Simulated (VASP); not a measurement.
# GeSe in VASP: work function with PBEsol

Aim: the work function of GeSe with PBEsol.

Everything below comes from runs of VASP 6.6.1. Logs are shortened: lines on timing, memory, paths and dates and some standing lists are left out, and cuts for length are marked.

**1. Starting point**

The cell holds a slab with vacuum, 8 atoms: a = 4.380 Å, b = 10.790 Å, c = 17.910 Å, α = 90.00°, β = 90.00°, γ = 90.00°.

**2. Work function, PBEsol**

INCAR reads:

```
ALGO = Normal
DIPOL = 0.5 0.5 0.500
EDIFF = 1E-7
ENCUT = 520
GGA = PS
IDIPOL = 3
ISIF = 2
ISMEAR = 0
KPAR = 4
LASPH = True
LCHARG = True
LDIPOL = True
LREAL = False
LVACPOTAV = True
LVHAR = True
LWAVE = False
NELM = 100
PREC = Accurate
SIGMA = 0.05
```

KPOINTS reads:

```
k-points
0
Gamma
  6 2 1
```

POSCAR reads:

```
GeSe                                    
1.0
    4.3800000000      0.0000000000      0.0000000000
    0.0000000000     10.7900000000      0.0000000000
    0.0000000000      0.0000000000     17.9100000000
  Ge              Se            
     4     4
Direct
     0.9995934759523344    0.1269059371040586    0.4786195732680809
     0.5004065240476656    0.6269059371040585    0.4786195732680809
     0.4995934759523342    0.3730940628959415    0.5213804267319191
     0.0004065240476659    0.8730940628959415    0.5213804267319191
     0.5009880337038505    0.8507613016534866    0.4407374371642215
     0.9990119662961495    0.3507613016534872    0.4407374371642215
     0.0009880337038506    0.6492386983465134    0.5592625628357785
     0.4990119662961494    0.1492386983465130    0.5592625628357785
```

Potentials or basis: VASP PAW PBE potentials, release 64 (Ge_d, Se).

Started as:

```bash
$ cat potpaw_PBE.64/Ge_d/POTCAR potpaw_PBE.64/Se/POTCAR > POTCAR
$ mpirun -np 8 vasp_std > vasp.out
```

OUTCAR:

```text
EDIFF = 1E-7
   ENCUT = 520
   GGA = PS
   ISIF = 2
   ISMEAR = 0
   LASPH = True
   LREAL = False
   NELM = 100
   PREC = Accurate

 ion  position               nearest neighbor table
   1  1.000  0.127  0.479-   6 2.51   8 2.63   8 2.64   4 2.84
   2  0.500  0.627  0.479-   5 2.51   7 2.63   7 2.64   3 2.84
   3  0.500  0.373  0.521-   8 2.51   6 2.63   6 2.64   2 2.84
   4  0.000  0.873  0.521-   7 2.51   5 2.63   5 2.64   1 2.84
   5  0.501  0.851  0.441-   2 2.51   4 2.63   4 2.64
   6  0.999  0.351  0.441-   1 2.51   3 2.63   3 2.64
   7  0.001  0.649  0.559-   4 2.51   2 2.63   2 2.64
   8  0.499  0.149  0.559-   3 2.51   1 2.63   1 2.64

  LATTYP: Found a simple orthorhombic cell.
 ALAT       =     4.3800000000
 B/A-ratio  =     2.4634703196
 C/A-ratio  =     4.0890410959

  Lattice vectors:

 A1 = (   4.3800000000,   0.0000000000,   0.0000000000)
 A2 = (   0.0000000000,  10.7900000000,   0.0000000000)
 A3 = (   0.0000000000,   0.0000000000,  17.9100000000)

Analysis of symmetry for initial positions (statically):
=====================================================================
 Subroutine PRICEL returns:
 Original cell was already a primitive cell.

 Routine SETGRP: Setting up the symmetry group for a
 simple orthorhombic supercell.

 Subroutine GETGRP returns: Found  4 space group operations
 (whereof  2 operations were pure point group operations)
 out of a pool of  8 trial point group operations.

The static configuration has the point symmetry S_2 .
 The point group associated with its full space group is C_2h.

Analysis of symmetry for dynamics (positions and initial velocities):
=====================================================================
 Subroutine PRICEL returns:
 Original cell was already a primitive cell.

 Routine SETGRP: Setting up the symmetry group for a
 simple orthorhombic supercell.

 Subroutine GETGRP returns: Found  4 space group operations
 (whereof  2 operations were pure point group operations)
 out of a pool of  8 trial point group operations.

The dynamic configuration has the point symmetry S_2 .
 The point group associated with its full space group is C_2h.

 Subroutine INISYM returns: Found  4 space group operations
 (whereof  2 operations are pure point group operations),
 and found     1 'primitive' translations

----------------------------------------------------------------------------------------

                                     Primitive cell

  volume of cell :     846.4302

  direct lattice vectors                    reciprocal lattice vectors
     4.380000000  0.000000000  0.000000000     0.228310502  0.000000000  0.000000000
     0.000000000 10.790000000  0.000000000     0.000000000  0.092678406  0.000000000
     0.000000000  0.000000000 17.910000000     0.000000000  0.000000000  0.055834729

  length of vectors
     4.380000000 10.790000000 17.910000000     0.228310502  0.092678406  0.055834729

  position of ions in fractional coordinates (direct lattice)
     0.999593476  0.126905937  0.478619573
     0.500406524  0.626905937  0.478619573
     0.499593476  0.373094063  0.521380427
     0.000406524  0.873094063  0.521380427
     0.500988034  0.850761302  0.440737437
     0.999011966  0.350761302  0.440737437
     0.000988034  0.649238698  0.559262563
     0.499011966  0.149238698  0.559262563

  ion indices of the primitive-cell ions
   primitive index   ion index
                 1           1
                 2           2
                 3           3
                 4           4
                 5           5
                 6           6
                 7           7
                 8           8

----------------------------------------------------------------------------------------

 KPOINTS: k-points

Automatic generation of k-mesh.
 Grid dimensions read from file:
 generate k-points for:    6    2    1

 Generating k-lattice:

  Cartesian coordinates                     Fractional coordinates (reciprocal lattice)
     0.038051750  0.000000000  0.000000000     0.166666667  0.000000000  0.000000000
     0.000000000  0.046339203  0.000000000     0.000000000  0.500000000  0.000000000
     0.000000000  0.000000000  0.055834729     0.000000000  0.000000000  1.000000000

  Length of vectors
     0.038051750  0.046339203  0.055834729

  Shift w.r.t. Gamma in fractional coordinates (k-lattice)
     0.000000000  0.000000000  0.000000000

 Subroutine IBZKPT returns following result:
 ===========================================

 Found      8 irreducible k-points:

 Following reciprocal coordinates:
            Coordinates               Weight
  0.000000  0.000000  0.000000      1.000000
  0.166667  0.000000  0.000000      2.000000
  0.333333  0.000000  0.000000      2.000000
  0.500000  0.000000  0.000000      1.000000
  0.000000  0.500000  0.000000      1.000000
  0.166667  0.500000  0.000000      2.000000
  0.333333  0.500000  0.000000      2.000000
  0.500000  0.500000  0.000000      1.000000
   k-points           NKPTS =      8   k-points in BZ     NKDIM =      8   number of bands    NBANDS=     48
   number of dos      NEDOS =    301   number of ions     NIONS =      8
   total plane-waves  NPLWV = 403200
   dimension x,y,z NGX =    36 NGY =   80 NGZ =  140
   dimension x,y,z NGXF=    72 NGYF=  160 NGZF=  280
   ions per type =               4   4
   NGX,Y,Z   is equivalent  to a cutoff of  13.66, 12.33, 13.00 a.u.
   NGXF,Y,Z  is equivalent  to a cutoff of  27.33, 24.65, 25.99 a.u.
 SYSTEM =  unknown system
   PREC   = accura    normal or accurate (medium, high low for compatibility)
   ISTART =      0    job   : 0-new  1-cont  2-samecut
   ICHARG =      2    charge: 1-file 2-atom 10-const
   ISPIN  =      1    spin polarized calculation?
   LNONCOLLINEAR =      F non collinear calculations
   LSORBIT =      F    spin-orbit coupling
   LASPH  =      T    aspherical Exc in radial PAW
   ENCUT  =  520.0 eV  38.22 Ry    6.18 a.u.   8.14 20.06 33.30*2*pi/ulx,y,z
   NELM   =    100;   NELMIN=  2; NELMDL= -5     # of ELM steps
   EDIFF  = 0.1E-06   stopping-criterion for ELM
   LREAL  =      F    real-space projection
   EDIFFG = 0.1E-05   stopping-criterion for IOM
   NSW    =      0    number of steps for IOM
   IBRION =     -1    ionic relax: 0-MD 1-quasi-New 2-CG
   NFREE  =      0    steps in history (QN), initial steepest desc. (CG)
   ISIF   =      2    stress and relaxation
   ISYM   =      2    0-nonsym 1-usesym 2-fastsym
   POTIM  = 0.5000    time-step for ionic-motion
   TEBEG  =    0.0;   TEEND  =   0.0 temperature during run
   PSTRESS=    0.0 pullay stress
   NELECT =      80.0000    total number of electrons
   NUPDOWN=      -1.0000    fix difference up-down
   EMIN   =  10.00;   EMAX   =-10.00  energy-range for DOS
   EFERMI =   0.00;   METHOD = LEGACY
   ISMEAR =     0;   SIGMA  =   0.05  broadening in eV -4-tet -1-fermi 0-gaus
   EFERMI_NEDOS =   21; number of points for ismear=-14 and -15
   IALGO  =     38    algorithm
   IMIX   =      4    mixing-type and parameters
     AMIX     =   0.40;   BMIX     =  1.00
     AMIX_MAG =   1.60;   BMIX_MAG =  1.00
  volume/ion in A,a.u.               =     105.80       714.00
  Fermi-wavevector in a.u.,A,eV,Ry     =   0.745718  1.409202  7.566130  0.556095
  Thomas-Fermi vector in A             =   1.841370
   LORBIT       =      0    0 simple, 1 ext, 2 COOP (PROOUT), +10 PAW based schemes
   GGA     = PS    functional components
   LHFCALC =     F    Hartree Fock is set to
   AEXX    =    0.0000 exact exchange contribution
   IVDW    =     0    specifies the selected vdW correction
   LEPSILON=     F    determine dielectric tensor
   LRPA    =     F    only Hartree local field effects (RPA)
 non-spin polarized calculation
 Gauss-broadening in eV      SIGMA  =   0.05
  energy-cutoff  :      520.00
  volume of cell :      846.43
 maximum number of plane-waves:     22844
 NGX is ok and might be reduce to    36
   NGX = 17   NGY = 41   NGZ = 67

 dipolmoment           0.000000      0.000000      0.000000 electrons x Angstroem

 number of electron      80.0000039 magnetization

 dipolmoment           0.000000      0.000000     -0.000000 electrons x Angstroem

 Free energy of the ion-electron system (eV)
  ---------------------------------------------------
  ext. energy  EPLUGINS =         0.00000000
  ---------------------------------------------------
  free energy    TOTEN  =       -34.99784398 eV

  energy without entropy =      -34.99784398  energy(sigma->0) =      -34.99784398

 E-fermi :  -2.8550     XC(G=0):  -2.8848

 val. band max:       -3.1300340474   @ k =   0.1667   0.0000   0.0000
 cond. band min:      -2.4864992808   @ k =   0.0000   0.0000   0.0000
 fundamental gap:      0.6435347666
 Fermi energy:        -2.8550492257

 k-point     1 :       0.0000    0.0000    0.0000
  band No.  band energies     occupation
      1     -27.5712      2.00000
      2     -27.5711      2.00000
      3     -27.5710      2.00000
      4     -27.5695      2.00000
      5     -27.5676      2.00000
      6     -27.5655      2.00000
[... 40 lines left out ...]
     47       0.0842      0.00000
     48       0.8136      0.00000

 k-point     2 :       0.1667    0.0000    0.0000
  band No.  band energies     occupation
      1     -27.5720      2.00000
      2     -27.5719      2.00000
      3     -27.5718      2.00000
      4     -27.5715      2.00000
      5     -27.5649      2.00000
      6     -27.5647      2.00000
[... 40 lines left out ...]
     47      -0.2009      0.00000
     48       0.9314      0.00000

 k-point     3 :       0.3333    0.0000    0.0000
  band No.  band energies     occupation
      1     -27.5735      2.00000
      2     -27.5734      2.00000
      3     -27.5733      2.00000
      4     -27.5730      2.00000
      5     -27.5632      2.00000
      6     -27.5632      2.00000
[... 244 lines left out ...]
     47       0.6866      0.00000
     48       0.6866      0.00000

 k-point     8 :       0.5000    0.5000    0.0000
  band No.  band energies     occupation
      1     -27.5752      2.00000
      2     -27.5752      2.00000
      3     -27.5727      2.00000
      4     -27.5727      2.00000
      5     -27.5623      2.00000
      6     -27.5623      2.00000
[... 40 lines left out ...]
     47       1.1758      0.00000
     48       1.1761      0.00000

------------------------ aborting loop because EDIFF is reached ----------------------------------------

 vacuum level on the upper side and lower side of the slab       (xc-potential included)        -0.110        -0.110

  FORCE on cell =-STRESS in cart. coord.  units (eV):
  Direction    XX          YY          ZZ          XY          YZ          ZX
  --------------------------------------------------------------------------------------
  -------------------------------------------------------------------------------------
  Total       -7.2623907      0.3999330     -0.0602508      0.0000000      0.0378252      0.0000000
  in kB      -13.7467188      0.7570188     -0.1140466      0.0000000      0.0715979      0.0000000
  external PRESSURE =      -4.3679155 kB  Pullay stress =       0.0000000 kB

 VOLUME and BASIS-vectors are now :
 -----------------------------------------------------------------------------
  energy-cutoff  :      520.00
  volume of cell :      846.43
      direct lattice vectors                 reciprocal lattice vectors
     4.380000000  0.000000000  0.000000000     0.228310502  0.000000000  0.000000000
     0.000000000 10.790000000  0.000000000     0.000000000  0.092678406  0.000000000
     0.000000000  0.000000000 17.910000000     0.000000000  0.000000000  0.055834729

 POSITION                                       TOTAL-FORCE (eV/Angst)
 -----------------------------------------------------------------------------------
      4.37822      1.36932      8.57208        -0.004057     -0.006979      0.004036
      2.19178      6.76432      8.57208         0.004057     -0.006979      0.004036
      2.18822      4.02568      9.33792        -0.004057      0.006979     -0.004036
      0.00178      9.42068      9.33792         0.004057      0.006979     -0.004036
      2.19433      9.17971      7.89361        -0.007147     -0.005816      0.006115
      4.37567      3.78471      7.89361         0.007147     -0.005816      0.006115
      0.00433      7.00529     10.01639        -0.007147      0.005816     -0.006115
      2.18567      1.61029     10.01639         0.007147      0.005816     -0.006115
 -----------------------------------------------------------------------------------
    total drift:                                0.000000     -0.000000     -0.000000

  FREE ENERGIE OF THE ION-ELECTRON SYSTEM (eV)
  ---------------------------------------------------
  free  energy   TOTEN  =       -34.9978439762 eV

  energy  without entropy=      -34.9978439762  energy(sigma->0) =      -34.99784398

 vacuum level on the upper side and lower side of the slab         2.018         2.018
```

Wall time 3.3 min (8 MPI ranks of Intel Xeon Platinum 8488C (Sapphire Rapids), shared host); peak memory 0.62 GiB.

What came out:

* Free energy: -34.9978 eV
* Largest force: 0.011 eV/Å
* Band gap on the k mesh: 0.64 eV
* Ionisation potential of the upper face: 5.15 eV

Forces on the atoms (eV/Å):
```
Ge  -0.004 -0.007  0.004
Ge   0.004 -0.007  0.004
Ge  -0.004  0.007 -0.004
Ge   0.004  0.007 -0.004
Se  -0.007 -0.006  0.006
Se   0.007 -0.006  0.006
Se  -0.007  0.006 -0.006
Se   0.007  0.006 -0.006
```

Caveat: the PAW data sets were made with another functional, which shifts forces and pressure a little.
